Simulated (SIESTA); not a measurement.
CuCl:

```
Cu Cl
1.0
     3.91000    0.00000    0.00000
    -1.95500    3.38616    0.00000
     0.00000    0.00000    6.42000
Cu Cl
2 2
Direct
  0.66667 0.33333 0.50000
  0.33333 0.66667 0.00000
  0.66667 0.33333 0.88500
  0.33333 0.66667 0.38500
```

Base run:

```yaml
Program: SIESTA 5.4.2
Functional: BLYP
Potentials_or_basis: PseudoDojo 0.4 standard (PBE files)
Basis: DZP (energy shift 0.003 Ry; two zetas on semicore shells)
Grid_cutoff: 800 Ry
Energy_shift: 0.003 Ry
k_mesh: 8 × 8 × 4
Occupations: fermi-dirac, width 0.05 eV
Spin: no spin polarisation
```

Its results: band gap on the k mesh 0.96 eV, direct; pressure 1.5 GPa; largest force 0.110 eV/Å.

**Question.** After a change of settings the same cell gave: band gap on the k mesh 0.80 eV, direct; pressure -4.0 GPa; largest force 0.089 eV/Å. Which change was it?
A. functional from BLYP to LDA; potentials or basis from PseudoDojo 0.4 standard (PBE files) to PseudoDojo 0.4 standard (LDA files)
B. functional from BLYP to PBEsol; potentials or basis from PseudoDojo 0.4 standard (PBE files) to PseudoDojo 0.4 standard (PBEsol files)
C. functional from BLYP to vdW-DF-cx

**Answer.** C.

Caveats: short orbitals over semicore shells can move pressures by several GPa; the potentials were made for another functional, which shifts forces and pressure; the basis of atomic orbitals isn't converged, which shifts pressures, moduli and gaps.

Timing: 5 timed runs behind this (inputs of 4 atoms) took 32 s to 2.5 min of wall time each (median 62 s), on one thread of Intel Xeon 6975P-C (Granite Rapids) or Intel Xeon Platinum 8259CL (Skylake/Cascade Lake). Among them: LDA band structure, 32 s; PBEsol band structure, 35 s; BLYP band structure, 62 s; vdW-DF-cx band structure, 2.5 min. The times give a sense of scale, and aren't a controlled comparison. The hosts were shared, so the times are rough.
